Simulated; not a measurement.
# VRu: how the free axis answers a strain

VRu, Pm-3m, a = 3.005 Å. The structure is a COD entry; whether it is the stable form wasn't checked. The program: PBE, PAW, 420 eV, Γ-centred 14×14×14 mesh on 2 atoms, Gaussian smearing 0.10 eV; no spin polarisation. Series: biaxial strain in the a-b plane, c and atoms relaxed; x is the strain in per cent. y is the change of c in per cent of 3.005 Å.

| x (%) | y (%) |
| --- | --- |
| -3.0 | ? |
| -2.0 | 3.35 |
| -1.0 | 1.44 |
| 0.0 | 0.00 |
| 1.0 | -1.28 |
| 2.0 | -2.54 |
| 3.0 | -3.77 |

Q: Fit y = c1 x + c2 x² to the other rows, say what c1 measures, and predict the missing y.

A: Least squares on the rows shown. y = −1.472 x + 0.08022 x². With no stress along c, c1 = −2C12/C11 = -1.472. At −2 the volume would not change at all; a value this near to it means that the crystal resists a change of volume much more than one of shape. With a term in x³ added, the coefficient of x becomes -1.370, 7 % less, which shows how far this figure hangs on the form. At x = -3.0 the fit asked for gives 5.14 %. The run gave 5.45 %, so the fit is 0.31 % too low, 3.4 % of the span of the series, against an rms of 0.09 % on the fitted rows. The row lies outside the fitted range. With a term in x³ added, a fit to the same known rows predicts 5.64 %, a smaller miss on the other side.

Wall time of the runs with 2 atoms in the input, where recorded: PBE single point, 3.2 s; PBE cell relaxation (6 runs), 33 to 44 s each. They ran on one thread (processor not recorded). The times give a sense of scale, and aren't a controlled comparison. The program was a development build.
